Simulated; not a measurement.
# MgSi (C2/m): band structure with PBEsol

Aim: the band structure of MgSi with PBEsol.

All numbers are computed with an electronic-structure code; they aren't measurements. Logs are shortened: lines on timing, memory, paths and dates and some standing lists are left out, and cuts for length are marked.

### Step 1. Starting point

Symmetry: C2/m, No. 12, monoclinic system. The conventional cell has a = 10.661 Å, b = 2.966 Å, c = 4.776 Å, α = 90.00°, β = 110.25°, γ = 90.00°. Si (site symmetry m) has 2 Si at 2.58 Å and 5 Mg at 2.82 to 2.92 Å as nearest neighbours. Around Mg (site symmetry m) lie 7 Si at 2.82 to 2.99 Å and 3 Mg at 2.97 to 3.07 Å.

The cell comes from a database or a generator and needn't be the stable form of this composition.

### Step 2. Band structure, PBEsol

Input file input.yaml:

```yaml
crystal:
  lattice:
    - [5.330401, -1.48281, 0.0]
    - [5.330401, 1.48281, 0.0]
    - [-1.652705, 0.0, 4.480628]
  atoms:
    - { symbol: Si, position: [0.347517, 0.347517, 0.158369] }
    - { symbol: Si, position: [0.652483, 0.652483, 0.841631] }
    - { symbol: Mg, position: [0.105793, 0.105793, 0.314048] }
    - { symbol: Mg, position: [0.894207, 0.894207, 0.685952] }
hamiltonian:
  xc: pbesol
  pseudopotentials: { kind: paw }
kpoints:
  mp_grid: { grid: [9, 9, 6] }
  band_path:
    path:
      - [[0.0, 0.5, 0.0], [0.0, 0.0, 0.0], [0.0, 0.0, -0.5]]
      - [[0.0, 0.5, -0.5], [0.0, 0.0, 0.0], [-0.5, -0.5, 0.5]]
      - [[-0.5, 0.0, 0.5], [0.0, 0.0, 0.0], [-0.5, -0.5, 0.0]]
      - [[-0.5, 0.0, 0.0], [0.0, 0.0, 0.0]]
    npoints: 14
scf:
  occupations: { method: fermi_dirac, width: 0.05 }
  n_extra_bands: 10
output:
  forces: true
  stress: true
  eigenvalues: true
  fatbands: true
```

Potentials or basis: built-in PAW.

Started as:

```sh
> dft run input.yaml --threads 2 --pin off --max-ram 5632MiB --backend cpu --events-out ev --progress --plain --runs-dir out
```

The program printed:

```text
Warning: RAYON_NUM_THREADS=2 ignored (pool sized by the plan → 2); use --threads N
scf.n_extra_bands = 10 over 14 filled bands (N_el = 28.0): the run solves 24 bands
Engine: dft, x86_64-unknown-linux-gnu
Pseudopotentials: kind: paw
Pseudopotential: Si, paw, valence charge 4, recommended cutoff 420 eV (normal), Si.paw
Pseudopotential: Mg, paw, valence charge 10, recommended cutoff 420 eV (normal), Mg.paw
Functional definition: PBEsol
  exchange = pbesol_x
  correlation = pbesol_c
Crystal: 4 atoms, lattice volume = 70.830 Å³
Basis set: ecut = 420 eV, 1375 PW (Γ), exchange–correlation on 80×80×64 points (8 copies of the dense FFT grid, shifted against one another)
Bands: 24, of which v1, the nominal top of the filled ones, is band 14 counted from 1 (13 counted from 0)
Symmetry: 4 space group operations
Space group: C2/m (ITA 12), of the structure as read, at distance tolerance 4.1e-5 Å
k-points: 140 of 486
Non-local potential: Si, projectors of the file, l = 0: 2, l = 1: 2, l = 2: 2
Non-local potential: Mg, projectors of the file, l = 0: 3, l = 1: 2, l = 2: 1
PAW form: soft (Blöchl's): semilocal exchange-correlation on the pseudo side does not see the compensation charge
PAW frozen core: Si, regenerated for the run's functional, and the local potential with it (the file was generated under x = pbe(κ = 0.804, μ = 0.2195149727645171), c = pbe(β = 0.06672455060314922))
PAW frozen core: Mg, regenerated for the run's functional, and the local potential with it (the file was generated under x = pbe(κ = 0.804, μ = 0.2195149727645171), c = pbe(β = 0.06672455060314922))
PAW one-centre angular grid: Si, 110 points (default); XC on 64 Gauss nodes
PAW one-centre angular grid: Mg, 110 points (default); XC on 64 Gauss nodes
Initial density: superposition of atomic densities (neutral atoms: chi_scale 0, normalization atom), corrected by the library's trained network
Initial wavefunctions: pseudopotential atomic-orbital guess
Functional: x = pbesol(κ = 0.804, μ = 0.12345679012345678), c = pbesol(β = 0.046)
SCF iter   1: F=—  HF=-5066.986192 eV  |F-HF|=—  |Δ(HF+E_count)|=         —  Δρ=2.48e-3  dr2=4.85e-3  ethr=1.77e-3  ⟨swp⟩=5.3  Hψ=16165  notcnv=0  defer=119
preconditioner: auto → Kerker (q_TF=auto, 2.337 Å⁻¹)  [metal: Δε(μ)=0.005 eV  Ē_g=9.828 eV  σ=0.050 eV  W_gap=0.02  n_scr=12 (ndim 8)  ℏωp=15.3 eV  f_vac=0.000  D(μ)=1.55/eV (n_scr^D=6)]
SCF iter   2: F=—  HF=-5066.984733 eV  |F-HF|=—  |Δ(HF+E_count)|=   1.46e-3  Δρ=1.50e-3  dr2=2.04e-3  ethr=1.73e-5  ⟨swp⟩=1.1  Hψ=4495  notcnv=0  defer=368
SCF iter   3: F=—  HF=-5066.984230 eV  |F-HF|=—  |Δ(HF+E_count)|=   5.02e-4  Δρ=3.09e-4  dr2=6.95e-5  ethr=7.28e-6  ⟨swp⟩=2.8  Hψ=4894  notcnv=0  defer=368
SCF iter   4: F=—  HF=-5066.984175 eV  |F-HF|=—  |Δ(HF+E_count)|=   5.58e-5  Δρ=1.97e-4  dr2=1.29e-5  ethr=2.48e-7  ⟨swp⟩=2.0  Hψ=4791  notcnv=0  defer=368
SCF iter   5: F=—  HF=-5066.984159 eV  |F-HF|=—  |Δ(HF+E_count)|=   1.56e-5  Δρ=3.54e-5  dr2=1.28e-6  ethr=4.59e-8  ⟨swp⟩=2.0  Hψ=4237  notcnv=0  defer=368
SCF iter   6: F=-5066.984159 eV  HF=-5066.984159 eV  |F-HF|=1.98e-8  |Δ(HF+E_count)|=   2.30e-7  Δρ=6.60e-6  dr2=2.32e-8  ethr=3.57e-10  ⟨swp⟩=8.5  Hψ=16136  notcnv=0
SCF 1 converged in 6 iterations: F = -5066.984159 eV  dr2 = 2.32e-8
NSCF: frozen V_eff on 102 k-points
SCF converged after 6 iterations
Free energy (F): -5066.984159 eV
Harris-Foulkes:  -5066.984159 eV  (|F-HF|=1.98e-8)
Internal energy: -5066.971673 eV  (E = F + TS)
E sigma→0 (E₀):  -5066.977916 eV
Entropy (-TS):   -0.012486 eV (-3.121 meV/atom)
Fermi energy:    7.944784 eV
--- Per-component energies (eV) ---
  E_band       = -644.904430
  E_kinetic    = 231.368471
  E_local      = -3306.597694  (includes V_loc(G=0)·N_el)
  E_nonlocal   = 243.866673
  E_hartree    = 1206.513707
  E_xc         = -167.535257
  E_vxc        = -169.046013  (∫ρ·V_xc dr)
  E_paw        = -1559.331817  (= ΣΔE_a)
  E_vpaw       = -57.528527  (= ΣTr[D̂ρ^β])
  E_aug_tail   = 0.000010  (compensation charges beyond the density's cutoff)
  E_ewald      = -1715.436612
  E_core_change = 0.180846  (= ΣΔE_core)
  E_smearing   = -0.012486  (= −TS)
  E_closure    = 0.000000  (closes the sum)
  Σ components = -5066.984159   (vs F -5066.984159, Δ=0.00e0)
--- Forces (eV/Å), atoms counted from 1 ---
  atom   1  Si    -0.12484766     0.00000000    -0.12645936
  atom   2  Si     0.12484766    -0.00000000     0.12645936
  atom   3  Mg     0.02445185     0.00000000    -0.00607716
  atom   4  Mg    -0.02445185    -0.00000000     0.00607716
  max |Σ_I F_I| component: 8.67e-19 eV/Å
--- Stress (GPa, compression-positive) ---
       -3.183734       0.000000      -0.664460
        0.000000       2.196269       0.000000
       -0.664460       0.000000      -1.885429
  P = ⅓ Tr σ = -0.9576 GPa (-9.576 kbar)
--- Band table (eV; the first three rows and the last of 140) ---
  k-point 0: bands = ["-67.6859", "-67.6842", "-34.6400", "-34.6246", "-34.6224", "-34.6182", "-34.6182", "-34.6172", "-3.4567", "1.3693", "2.9038", "4.7239", "5.1672", "7.1744", "7.5286", "11.6081", "13.7473", "13.8268", "14.3660", "14.5143", "16.1064", "17.2248", "18.7509", "18.8017"]
  k-point 1: bands = ["-67.6858", "-67.6843", "-34.6389", "-34.6261", "-34.6214", "-34.6187", "-34.6178", "-34.6177", "-3.3206", "0.8736", "3.3175", "3.8741", "5.1349", "7.8651", "8.8835", "11.5884", "11.6034", "13.9815", "14.4442", "16.2322", "16.7479", "17.0263", "18.1022", "18.3554"]
  k-point 2: bands = ["-67.6855", "-67.6846", "-34.6361", "-34.6289", "-34.6204", "-34.6191", "-34.6189", "-34.6173", "-2.9804", "0.0498", "3.0255", "3.7905", "5.3109", "9.0137", "10.1461", "11.3762", "11.5981", "14.3432", "14.4964", "15.3345", "16.4860", "16.9924", "17.3733", "17.4351"]
  k-point 139: bands = ["-67.6853", "-67.6842", "-34.6395", "-34.6269", "-34.6230", "-34.6224", "-34.6189", "-34.6174", "-2.5201", "0.7174", "1.5842", "2.7782", "8.0951", "9.5469", "9.9348", "11.9250", "11.9867", "12.2814", "14.1845", "15.3985", "15.7393", "15.9294", "16.4426", "17.1009"]
```

It took 7.3 s on 2 threads of Intel Xeon Platinum 8375C at 2.90GHz (Ice Lake), shared host; peak memory 0.53 GiB.

Results:

| Item | Value |
| --- | --- |
| Free energy | -5066.9842 eV |
| Pressure | -1.0 GPa |
| Largest force | 0.178 eV/Å |
| Band gap on the k mesh | none (metal or under the smearing width) |

Forces in eV/Å, atoms in the order of the input:
```
Si  -0.125  0.000 -0.126
Si   0.125  0.000  0.126
Mg   0.024  0.000 -0.006
Mg  -0.024  0.000  0.006
```

Stress tensor (GPa, compression positive):
```
-3.18  0.00 -0.66
 0.00  2.20  0.00
-0.66  0.00 -1.89
```

Levels at the corners of the path, in eV from the Fermi level:
| point | band 11 | band 12 | band 13 | band 14 | band 15 | band 16 | band 17 | band 18 |
| --- | --- | --- | --- | --- | --- | --- | --- | --- |
| X | -3.96 | -3.62 | -0.73 | -0.05 | 0.67 | 0.75 | 1.04 | 2.11 |
| Γ | -5.04 | -3.22 | -2.78 | -0.77 | -0.42 | 3.66 | 5.80 | 5.88 |
| Y | -5.10 | -4.31 | -1.83 | -0.08 | 3.65 | 4.42 | 4.73 | 6.12 |
| L | -4.05 | -3.56 | -2.81 | -1.91 | 0.16 | 0.35 | 1.65 | 2.48 |
| Γ | -5.04 | -3.22 | -2.78 | -0.77 | -0.42 | 3.66 | 5.80 | 5.88 |
| Z | -6.56 | -5.36 | -0.01 | 1.74 | 3.67 | 3.85 | 3.98 | 6.00 |
| N | -4.05 | -3.56 | -2.81 | -1.91 | 0.16 | 0.35 | 1.65 | 2.48 |
| Γ | -5.04 | -3.22 | -2.78 | -0.77 | -0.42 | 3.66 | 5.80 | 5.88 |
| M | -4.19 | -2.99 | -1.52 | 0.68 | 1.61 | 2.95 | 3.32 | 3.78 |
| R | -3.96 | -3.62 | -0.73 | -0.05 | 0.67 | 0.75 | 1.04 | 2.11 |
| Γ | -5.04 | -3.22 | -2.78 | -0.77 | -0.42 | 3.66 | 5.80 | 5.88 |

Caveat: the PAW data sets come from PBE, with cores solved anew for the run's functional, which leaves a small shift of forces and pressure.
